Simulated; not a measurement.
Space group I4_1/amd:1 (No. 141). a = 3.142 Å, b = 3.142 Å, c = 16.988 Å, α = 90.00°, β = 90.00°, γ = 90.00°
| atom | site | symmetry | x | y | z |
| --- | --- | --- | --- | --- | --- |
| B | 8e | 2mm. | 0.0000 | 0.0000 | 0.3439 |
| W | 8e | 2mm. | 0.0000 | 0.0000 | 0.1969 |

Equation of state of this BW structure (not necessarily the ground state), with shape and atoms relaxed at each volume where symmetry leaves them free. It has no gap at any of these volumes. Method: DFT PBE, scalar-relativistic, plane waves, PAW.

Settings: cutoff 420 eV, Γ-centred mesh 16×16×16 on the computed 8-atom cell, Gaussian smearing of 0.10 eV; no spin polarisation.

```csv
V (Å³/atom),E − E(largest V) (meV/atom),P (GPa)
9.227,105.70,56.99
9.541,11.74,39.22
9.856,-49.94,24.05
10.170,-84.06,11.08
10.485,-94.60,-0.01
10.799,-85.00,-9.49
11.114,-58.18,-17.57
11.533,0.00,-26.51
```

**Question.** Fit a third-order Birch–Murnaghan equation to E(V).

**Answer.** V0 = 10.48 Å³/atom, B0 = 341 GPa, B0' = 4.2.

Spin-orbit coupling is left out, which matters for the bands of heavy elements.

Cost: 8 runs of about 32 core-minutes in all, on Arm Neoverse V2 (shared hosts).